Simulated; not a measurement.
# TiNi: moment against volume

Aim: scale the cell of TiNi and follow its moments, with and without spin polarisation. Methods of the runs shown: LAPW. Companion runs by PAW are cited. Its runs: free moments (LAPW); volume scaled by 0.85 (LAPW); volume scaled by 1.05 (LAPW); volume scaled by 1.18 (LAPW).

Program: an electronic-structure code. Level of theory: DFT, PBE, all-electron LAPW, scalar-relativistic. These are calculated values, not measurements.

## 1. The structure to begin with

Symmetry: P-1, No. 2, triclinic system. Conventional cell: a = 2.800 Å, b = 4.171 Å, c = 4.671 Å, α = 90.11°, β = 95.55°, γ = 90.02°. Ti (site symmetry 1) is surrounded by 7 Ni at 2.52 to 2.65 Å and 4 Ti at 2.80 to 2.92 Å. Ni (site symmetry 1) has 7 Ti at 2.52 to 2.65 Å and 4 Ni at 2.66 to 2.80 Å as nearest neighbours.

Coordinates:

```cif
data_structure
_symmetry_space_group_name_H-M 'P 1'
_symmetry_Int_Tables_number 1
_cell_length_a 2.7999
_cell_length_b 4.1711
_cell_length_c 4.6710
_cell_angle_alpha 90.109
_cell_angle_beta 95.551
_cell_angle_gamma 90.018
_cell_volume 54.29
loop_
_atom_site_label
_atom_site_type_symbol
_atom_site_fract_x
_atom_site_fract_y
_atom_site_fract_z
_atom_site_occupancy
Ti1 Ti 0.43539 0.25045 0.71168 1
Ti2 Ti 0.56461 0.74955 0.28832 1
Ni1 Ni 0.97904 0.75054 0.82195 1
Ni2 Ni 0.02096 0.24946 0.17805 1
```

Atoms are numbered in the order of the input: Ti1, Ti2, Ni3, Ni4.

## 2. Free moments, LAPW

The input, input.yaml:

```yaml
crystal:
  lattice:
    - [2.799886, 0.0, 0.0]
    - [-0.001309, 4.1710899291, 0.0]
    - [-0.451859, -0.0090649934, 4.6490631623]
  atoms:
    - { symbol: Ti, position: [0.435392, 0.250447, 0.711678], spin: 1.0 }
    - { symbol: Ti, position: [0.564608, 0.749553, 0.288322], spin: 1.0 }
    - { symbol: Ni, position: [0.979041, 0.75054, 0.821953], spin: 1.5 }
    - { symbol: Ni, position: [0.020959, 0.24946, 0.178047], spin: 1.5 }
magnetization:
  spin_polarized: true
kpoints:
  mp_grid: { grid: [10, 7, 6] }
scf:
  occupations: { method: fermi_dirac, width: 0.05 }
  lower_state_search: "off"
hamiltonian:
  xc: pbe
  pseudopotentials: { kind: all_electron, lapw: { basis_error: 0.001 } }
output:
  forces: true
  stress: true
  eigenvalues: false
  populations: true
```

On the command line:

```sh
$ dft run input.yaml --threads 2 --pin off --max-ram 6144MiB --backend cpu --events-out ev --progress --plain --runs-dir out
```

Output (excerpt; [...] marks lines left out):

```text
settings of this run that can trade accuracy for cost: output.eigenvalues: false. Do not mix this run's numbers with those of runs without the same settings; the input reference describes each key
Ti: projections on atomic orbitals take those of the free atom 1s2 2s2 2p6 3s2 3p6 3d2 4s2, of charge +0.00 (hamiltonian.pseudopotentials.projection_atoms)
Ni: projections on atomic orbitals take those of the free atom 1s2 2s2 2p6 3s2 3p6 3d8 4s2, of charge +0.00 (hamiltonian.pseudopotentials.projection_atoms)
LAPW: plane waves up to 8.783 Å⁻¹, error target 1.0e-3 eV per atom; small_component_spin mean_spin; Ti in spheres of 1.251 Å, 12 of its electrons in bands, Dirac shells []; Ni in spheres of 1.273 Å, 18 of its electrons in bands, Dirac shells []
[...]
Pseudopotentials: kind: all_electron
Pseudopotential: Ti, LAPW, valence charge 12, Koelling and Harmon's equation, gaussian nucleus
Pseudopotential: Ni, LAPW, valence charge 18, Koelling and Harmon's equation, gaussian nucleus
Functional definition: PBE
[...]
Crystal: 4 atoms, lattice volume = 54.294 Å³
Basis set: ecut = 293.8733618568856 eV, 623 PW (Γ), exchange–correlation at level 2
Bands: 39, of which v1, the nominal top of the filled ones, is band 30 counted from 1 (29 counted from 0)
Symmetry: 2 space group operations
Space group: P-1 (ITA 2), of the structure as read, at distance tolerance 3.8e-5 Å
Magnetic group: BNS 2.4 (UNI 4), of the structure as read, at distance tolerance 3.8e-5 Å
k-points: 212 of 420
[...]
Starting moments: Σ|m| = 5 μB on 4 of 4 sites
[...]
WARN: the starting moments were not kept: the SCF closed with an absolute magnetisation of 1.8e-5 μB, where they sum to 5 μB in size (4 sites). That is at most 0.1 of that sum. Measured as dr2_m measures the in/out step, that magnetisation stands 2.7e-11 eV from none, at or under the [...]
SCF converged after 24 iterations
Magnetization: 0.0000 μB (30.0000 up, 30.0000 down)
Absolute magnetization: 0.0000 μB (∫|ρ↑−ρ↓|)
Spin contamination: 0.0000 ħ² per cell (⟨S²⟩ above its minimum at these occupations)
Per-site moments (μB) at R_I (Å): [(5.834415372163448e-6, 1.251359555765218), (5.834415372163448e-6, 1.251359555765218), (1.5375218964663873e-6, 1.2733058342969825), (1.5375218964663873e-6, 1.2733058342969825)]
Free energy (F): -129233.977006 eV
[...]
E sigma→0 (E₀):  -129233.959391 eV
Entropy (-TS):   -0.035231 eV (-8.808 meV/atom)
Fermi energy:    16.326196 eV
[...]
--- Forces (eV/Å), atoms counted from 1 ---
  atom   1  Ti    -0.04035625    -0.00900832     0.15662163
  atom   2  Ti     0.04035625     0.00900832    -0.15662163
  atom   3  Ni    -0.04583432    -0.01279219     0.08197672
  atom   4  Ni     0.04583432     0.01279219    -0.08197672
[...]
--- Stress (GPa, compression-positive) ---
        0.590827       0.012877      -0.258051
        0.012877       0.372440       0.153037
       -0.258051       0.153037      -0.313089
  P = ⅓ Tr σ = 0.2167 GPa (2.167 kbar)
--- Löwdin populations: 4 sites ---
  site symbol       q [e]    m [muB]
     0     Ti     21.9223     0.0000
     1     Ti     21.9223     0.0000
     2     Ni     27.7389     0.0000
     3     Ni     27.7389     0.0000
  spilling = 0.006776 (of n_electrons = 100.000000)
settings of this run that can trade accuracy for cost: output.eigenvalues: false. Do not mix this run's numbers with those of runs without the same settings; the input reference describes each key
```

Run time: 97 s. Hardware: 2 threads of AMD EPYC 9R45 (Zen 5), shared host; peak memory 1.9 GiB.

Read from it: total moment 0.00 μB; site moments Ti1 0.00, Ti2 0.00, Ni3 0.00, Ni4 0.00 μB; pressure 0.22 GPa.

## 3. Volume scaled by 0.85, LAPW

Changes to input.yaml since step 2:

```diff
@@ -2,5 +2,5 @@
   lattice:
-    - [2.799886, 0.0, 0.0]
-    - [-0.001309, 4.1710899291, 0.0]
-    - [-0.451859, -0.0090649934, 4.6490631623]
+    - [2.6522430755, 0.0, 0.0]
+    - [-0.0012399741, 3.9511410043, 0.0]
+    - [-0.4280316784, -0.0085869803, 4.4039098663]
   atoms:
```

On the command line:

```sh
$ dft run input.yaml --threads 2 --pin off --max-ram 6144MiB --backend cpu --events-out ev --progress --plain --runs-dir out
```

Output (excerpt; [...] marks lines left out):

```text
settings of this run that can trade accuracy for cost: output.eigenvalues: false. Do not mix this run's numbers with those of runs without the same settings; the input reference describes each key
Ti: projections on atomic orbitals take those of the free atom 1s2 2s2 2p6 3s2 3p6 3d2 4s2, of charge +0.00 (hamiltonian.pseudopotentials.projection_atoms)
Ni: projections on atomic orbitals take those of the free atom 1s2 2s2 2p6 3s2 3p6 3d8 4s2, of charge +0.00 (hamiltonian.pseudopotentials.projection_atoms)
LAPW: plane waves up to 9.312 Å⁻¹, error target 1.0e-3 eV per atom; small_component_spin mean_spin; Ti in spheres of 1.180 Å, 18 of its electrons in bands, Dirac shells []; Ni in spheres of 1.212 Å, 18 of its electrons in bands, Dirac shells []
[...]
[... 1 set-up line as earlier in the session ...]
Pseudopotential: Ti, LAPW, valence charge 18, Koelling and Harmon's equation, gaussian nucleus
[... 2 set-up lines as earlier in the session ...]
[...]
WARN: the starting moments were not kept: the SCF closed with an absolute magnetisation of 1.7e-5 μB, where they sum to 5 μB in size (4 sites). That is at most 0.1 of that sum. Measured as dr2_m measures the in/out step, that magnetisation stands 3.2e-11 eV from none, at or under the [...]
Free energy (F): -129233.154997 eV
[...]
E sigma→0 (E₀):  -129233.139343 eV
Entropy (-TS):   -0.031308 eV (-7.827 meV/atom)
Fermi energy:    19.759208 eV
[...]
--- Forces (eV/Å), atoms counted from 1 ---
  atom   1  Ti     0.10391233    -0.01197546    -0.45976973
  atom   2  Ti    -0.10391233     0.01197546     0.45976973
  atom   3  Ni     0.02236185    -0.01864077    -0.17087168
  atom   4  Ni    -0.02236185     0.01864077     0.17087168
[...]
--- Stress (GPa, compression-positive) ---
       34.119927       0.020757       0.364596
        0.020757      39.720253       0.231183
        0.364596       0.231183      36.950474
  P = ⅓ Tr σ = 36.9302 GPa (369.302 kbar)
--- Löwdin populations: 4 sites ---
  site symbol       q [e]    m [muB]
     0     Ti     22.0171    -0.0000
     1     Ti     22.0171    -0.0000
     2     Ni     27.6841    -0.0000
     3     Ni     27.6841    -0.0000
  spilling = 0.005976 (of n_electrons = 100.000000)
settings of this run that can trade accuracy for cost: output.eigenvalues: false. Do not mix this run's numbers with those of runs without the same settings; the input reference describes each key
```

Wall time 1.9 min (2 threads of AMD EPYC 9R45 (Zen 5), shared host); peak memory 2.3 GiB.

Result: total moment 0.00 μB; site moments Ti1 0.00, Ti2 0.00, Ni3 0.00, Ni4 0.00 μB; pressure 36.93 GPa.

## 4. Volume scaled by 1.05, LAPW

Changes to input.yaml since step 3:

```diff
@@ -2,5 +2,5 @@
   lattice:
-    - [2.6522430755, 0.0, 0.0]
-    - [-0.0012399741, 3.9511410043, 0.0]
-    - [-0.4280316784, -0.0085869803, 4.4039098663]
+    - [2.8457939299, 0.0, 0.0]
+    - [-0.0013304628, 4.2394806079, 0.0]
+    - [-0.4592678414, -0.0092136263, 4.7252908608]
   atoms:
```

On the command line:

```sh
$ dft run input.yaml --threads 2 --pin off --max-ram 6144MiB --backend cpu --events-out ev --progress --plain --runs-dir out
```

Output (excerpt; [...] marks lines left out):

```text
settings of this run that can trade accuracy for cost: output.eigenvalues: false. Do not mix this run's numbers with those of runs without the same settings; the input reference describes each key
Ti: projections on atomic orbitals take those of the free atom 1s2 2s2 2p6 3s2 3p6 3d2 4s2, of charge +0.00 (hamiltonian.pseudopotentials.projection_atoms)
Ni: projections on atomic orbitals take those of the free atom 1s2 2s2 2p6 3s2 3p6 3d8 4s2, of charge +0.00 (hamiltonian.pseudopotentials.projection_atoms)
LAPW: plane waves up to 8.627 Å⁻¹, error target 1.0e-3 eV per atom; small_component_spin mean_spin; Ti in spheres of 1.273 Å, 12 of its electrons in bands, Dirac shells []; Ni in spheres of 1.293 Å, 18 of its electrons in bands, Dirac shells []
[...]
[... 4 set-up lines as earlier in the session ...]
[...]
WARN: the starting moments were not kept: the SCF closed with an absolute magnetisation of 5.7e-5 μB, where they sum to 5 μB in size (4 sites). That is at most 0.1 of that sum. Measured as dr2_m measures the in/out step, that magnetisation stands 2.7e-10 eV from none, at or under the [...]
Free energy (F): -129233.918231 eV
[...]
E sigma→0 (E₀):  -129233.899777 eV
Entropy (-TS):   -0.036908 eV (-9.227 meV/atom)
Fermi energy:    15.393311 eV
[...]
--- Forces (eV/Å), atoms counted from 1 ---
  atom   1  Ti    -0.06994332    -0.00813446     0.27820044
  atom   2  Ti     0.06994332     0.00813446    -0.27820044
  atom   3  Ni    -0.06033480    -0.01134214     0.12814986
  atom   4  Ni     0.06033480     0.01134214    -0.12814986
[...]
--- Stress (GPa, compression-positive) ---
       -5.976147       0.010480      -0.363612
        0.010480      -7.156704       0.134105
       -0.363612       0.134105      -7.392786
  P = ⅓ Tr σ = -6.8419 GPa (-68.419 kbar)
--- Löwdin populations: 4 sites ---
  site symbol       q [e]    m [muB]
     0     Ti     21.8972     0.0000
     1     Ti     21.8972     0.0000
     2     Ni     27.7535     0.0000
     3     Ni     27.7535     0.0000
  spilling = 0.006986 (of n_electrons = 100.000000)
settings of this run that can trade accuracy for cost: output.eigenvalues: false. Do not mix this run's numbers with those of runs without the same settings; the input reference describes each key
```

Run time: 1.7 min. Hardware: 2 threads of AMD EPYC 9R45 (Zen 5), shared host; peak memory 1.9 GiB.

Read from it: total moment 0.00 μB; site moments Ti1 0.00, Ti2 0.00, Ni3 0.00, Ni4 0.00 μB; pressure -6.84 GPa.

## 5. Volume scaled by 1.18, LAPW

Changes to input.yaml since step 4:

```diff
@@ -2,5 +2,5 @@
   lattice:
-    - [2.8457939299, 0.0, 0.0]
-    - [-0.0013304628, 4.2394806079, 0.0]
-    - [-0.4592678414, -0.0092136263, 4.7252908608]
+    - [2.9587005884, 0.0, 0.0]
+    - [-0.0013832488, 4.4076816798, 0.0]
+    - [-0.4774892582, -0.0095791762, 4.9127664176]
   atoms:
```

On the command line:

```sh
$ dft run input.yaml --threads 2 --pin off --max-ram 6144MiB --backend cpu --events-out ev --progress --plain --runs-dir out
```

Output (excerpt; [...] marks lines left out):

```text
settings of this run that can trade accuracy for cost: output.eigenvalues: false. Do not mix this run's numbers with those of runs without the same settings; the input reference describes each key
Ti: projections on atomic orbitals take those of the free atom 1s2 2s2 2p6 3s2 3p6 3d2 4s2, of charge +0.00 (hamiltonian.pseudopotentials.projection_atoms)
Ni: projections on atomic orbitals take those of the free atom 1s2 2s2 2p6 3s2 3p6 3d8 4s2, of charge +0.00 (hamiltonian.pseudopotentials.projection_atoms)
LAPW: plane waves up to 8.263 Å⁻¹, error target 1.0e-3 eV per atom; small_component_spin mean_spin; Ti in spheres of 1.327 Å, 12 of its electrons in bands, Dirac shells []; Ni in spheres of 1.340 Å, 18 of its electrons in bands, Dirac shells []
[...]
[... 4 set-up lines as earlier in the session ...]
[...]
WARN: the starting moments were not kept: the SCF closed with an absolute magnetisation of 9.4e-5 μB, where they sum to 5 μB in size (4 sites). That is at most 0.1 of that sum. Measured as dr2_m measures the in/out step, that magnetisation stands 7.8e-10 eV from none, at or under the [...]
Free energy (F): -129233.332968 eV
[...]
E sigma→0 (E₀):  -129233.311825 eV
Entropy (-TS):   -0.042286 eV (-10.571 meV/atom)
Fermi energy:    13.328323 eV
[...]
--- Forces (eV/Å), atoms counted from 1 ---
  atom   1  Ti    -0.12120809    -0.00621504     0.48232011
  atom   2  Ti     0.12120809     0.00621504    -0.48232011
  atom   3  Ni    -0.08554186    -0.00844066     0.19846929
  atom   4  Ni     0.08554186     0.00844066    -0.19846929
[...]
--- Stress (GPa, compression-positive) ---
      -16.887172       0.005703      -0.517934
        0.005703     -19.415457       0.096652
       -0.517934       0.096652     -18.837541
  P = ⅓ Tr σ = -18.3801 GPa (-183.801 kbar)
--- Löwdin populations: 4 sites ---
  site symbol       q [e]    m [muB]
     0     Ti     21.8433    -0.0000
     1     Ti     21.8433    -0.0000
     2     Ni     27.7857     0.0000
     3     Ni     27.7857     0.0000
  spilling = 0.007420 (of n_electrons = 100.000000)
settings of this run that can trade accuracy for cost: output.eigenvalues: false. Do not mix this run's numbers with those of runs without the same settings; the input reference describes each key
```

Run time: 1.9 min. Hardware: 2 threads of AMD EPYC 9R45 (Zen 5), shared host; peak memory 1.9 GiB.

In short: total moment 0.00 μB; site moments Ti1 0.00, Ti2 0.00, Ni3 0.00, Ni4 0.00 μB; pressure -18.38 GPa.

## 6. The series in one table

Rows by PAW come from runs of the same series that aren't printed here.

| method | volume × | start | largest site moment (μB) | total moment (μB) | pressure (GPa) | gain by magnetism (meV/atom) |
| --- | --- | --- | --- | --- | --- | --- |
| LAPW | 0.85 | moments | 0.00 | 0.00 | 36.9 | – |
| LAPW | 1 | moments | 0.00 | 0.00 | 0.2 | – |
| LAPW | 1.05 | moments | 0.00 | 0.00 | -6.8 | – |
| LAPW | 1.18 | moments | 0.00 | 0.00 | -18.4 | – |
| PAW | 0.72 | no spin | – | – | 104.5 | – |
| PAW | 0.72 | moments | 0.00 | 0.00 | 104.5 | 0.0 |
| PAW | 0.8 | no spin | – | – | 57.4 | – |
| PAW | 0.8 | moments | 0.00 | 0.00 | 57.4 | 0.0 |
| PAW | 0.85 | no spin | – | – | 37.0 | – |
| PAW | 0.85 | moments | 0.00 | 0.00 | 37.0 | 0.0 |
| PAW | 0.85 | small moments | 0.00 | 0.00 | 37.0 | 0.0 |
| PAW | 0.9 | no spin | – | – | 21.4 | – |
| PAW | 0.9 | moments | 0.00 | 0.00 | 21.4 | 0.0 |
| PAW | 0.95 | no spin | – | – | 9.5 | – |
| PAW | 0.95 | moments | 0.00 | 0.00 | 9.5 | 0.0 |
| PAW | 1 | no spin | – | – | 0.3 | – |
| PAW | 1 | moments | 0.00 | 0.00 | 0.3 | 0.0 |
| PAW | 1.05 | no spin | – | – | -6.8 | – |
| PAW | 1.05 | moments | 0.00 | 0.00 | -6.8 | 0.0 |
| PAW | 1.05 | small moments | 0.00 | 0.00 | -6.8 | 0.0 |
| PAW | 1.1 | no spin | – | – | -12.2 | – |
| PAW | 1.1 | moments | 0.00 | 0.00 | -12.2 | 0.0 |
| PAW | 1.18 | no spin | – | – | -18.4 | – |
| PAW | 1.18 | moments | 0.00 | 0.00 | -18.4 | 0.0 |
| PAW | 1.18 | small moments | 0.00 | 0.00 | -18.4 | 0.0 |

## 7. Results

```
                  quantity    value
total moment at 0.72 (PAW)  0.00 μB
   total moment at 1 (PAW)  0.00 μB
total moment at 1.18 (PAW)  0.00 μB
```

By PAW the cell keeps no net moment at any of these volumes.
